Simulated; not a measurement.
A run of the program is set up as follows.

Contents of input.yaml:

```yaml
crystal:
  lattice:
    - [1.5090029946, 0.8712232851, 5.337054717]
    - [-1.5090029946, 0.8712232851, 5.337054717]
    - [0.0, -1.7424465703, 5.337054717]
  atoms:
    - { symbol: Fe, position: [0.5, 0.5, 0.5], spin: 3.0 }
    - { symbol: Na, position: [0.0, 0.0, 0.0] }
    - { symbol: O, position: [0.23486116, 0.23486116, 0.23486116] }
    - { symbol: O, position: [0.76513884, 0.76513884, 0.76513884] }
hamiltonian:
  xc: revpbe
  pseudopotentials: { kind: paw }
magnetization:
  spin_polarized: true
kpoints:
  mp_grid: { grid: [10, 10, 10] }
  band_path:
    path:
      - [[0.0, 0.0, 0.0], [0.5, 0.0, 0.0], [0.5, 0.1844316326, -0.1844316326]]
      - [[0.8155683674, 0.5, 0.1844316326], [0.5, 0.5, 0.5], [0.0, 0.0, 0.0], [0.3422158163, 0.0, -0.3422158163]]
      - [[0.6577841837, 0.3422158163, 0.0], [0.5, 0.5, 0.0], [0.6577841837, 0.6577841837, 0.1844316326], [0.5, 0.5, 0.5]]
      - [[0.5, 0.0, 0.0], [0.8155683674, 0.3422158163, 0.3422158163]]
    npoints: 14
scf:
  occupations: { method: fermi_dirac, width: 0.05 }
  n_extra_bands: 10
output:
  forces: true
  stress: true
  eigenvalues: true
  fatbands: true
```

Potentials or basis: built-in PAW.

Run with:

```bash
$ dft run input.yaml --threads 2 --pin off --max-ram 5632MiB --backend cpu --events-out ev --progress --plain --runs-dir out
```

**Question.** What does it give for the band gap on the k mesh?

**Answer.** None (metal or under the smearing width).

**Question.** Predict the largest force.

**Answer.** 0.258 eV/Å.

**Question.** What does it give for the pressure?

**Answer.** 9.2 GPa.

**Question.** Predict the site moments.

**Answer.** Fe +3.80; Na +0.01; O +0.37 μB.

Levels at the corners of the path, in eV from the Fermi level:
Spin up:
```csv
point,band 19,band 20,band 21,band 22,band 23,band 24
Γ,-2.09,-0.02,-0.02,3.15,6.90,9.20
L,-3.00,-0.67,-0.13,8.44,8.50,9.52
B1,-2.68,-0.68,-0.62,8.86,9.38,10.35
B,-2.68,-0.68,-0.62,8.86,9.38,10.35
Z,-2.16,0.04,0.04,5.15,5.45,8.99
Γ,-2.09,-0.02,-0.02,3.15,6.90,9.20
X,-2.73,-0.68,-0.63,8.94,9.34,10.47
Q,-2.73,-0.68,-0.63,8.94,9.34,10.47
F,-3.08,-0.45,-0.11,6.94,8.95,9.48
P1,-2.94,-0.54,-0.12,7.20,8.91,9.52
Z,-2.16,0.04,0.04,5.15,5.45,8.99
L,-3.00,-0.67,-0.13,8.44,8.50,9.52
P,-2.94,-0.54,-0.12,7.20,8.91,9.52
```
Spin down:
| point | band 13 | band 14 | band 15 | band 16 | band 17 | band 18 | band 19 | band 20 |
| --- | --- | --- | --- | --- | --- | --- | --- | --- |
| Γ | -3.85 | -1.66 | -1.45 | -1.45 | 0.18 | 0.18 | 0.81 | 2.63 |
| L | -3.57 | -3.56 | -2.80 | -2.62 | 0.06 | 0.82 | 0.99 | 2.32 |
| B1 | -4.47 | -3.40 | -3.14 | -2.96 | 0.41 | 0.95 | 0.95 | 2.26 |
| B | -4.47 | -3.40 | -3.14 | -2.96 | 0.41 | 0.95 | 0.95 | 2.26 |
| Z | -3.82 | -2.91 | -1.52 | -1.52 | 0.18 | 0.18 | 0.86 | 2.68 |
| Γ | -3.85 | -1.66 | -1.45 | -1.45 | 0.18 | 0.18 | 0.81 | 2.63 |
| X | -4.60 | -3.36 | -3.14 | -3.01 | 0.41 | 0.96 | 0.96 | 2.26 |
| Q | -4.60 | -3.36 | -3.14 | -3.01 | 0.41 | 0.96 | 0.96 | 2.26 |
| F | -3.57 | -3.29 | -2.63 | -2.50 | -0.07 | 0.82 | 0.98 | 2.45 |
| P1 | -3.57 | -3.34 | -2.62 | -2.54 | -0.04 | 0.82 | 0.98 | 2.38 |
| Z | -3.82 | -2.91 | -1.52 | -1.52 | 0.18 | 0.18 | 0.86 | 2.68 |
| L | -3.57 | -3.56 | -2.80 | -2.62 | 0.06 | 0.82 | 0.99 | 2.32 |
| P | -3.57 | -3.34 | -2.62 | -2.54 | -0.04 | 0.82 | 0.98 | 2.38 |

Caveat: the pressure holds a Pulay correction of +0.5 GPa for the finite cutoff; a cell with one magnetic atom can't hold antiferromagnetic order, which such compounds often take; semilocal functionals often make such compounds metallic where correlation or magnetic order opens a gap, which also shifts bond lengths; the PAW data sets come from PBE, with cores solved anew for the run's functional, which leaves a small shift of forces and pressure. With open d or f shells a metallic result of revPBE can be an artefact of self-interaction; +U or a hybrid may open a gap.

Cost: the revPBE band structure behind this (4 atoms in its input) needed 5.5 s on 2 threads of AMD EPYC 9R45 (Zen 5), with a peak memory of 0.55 GiB. The host was shared, and the program was a development build.
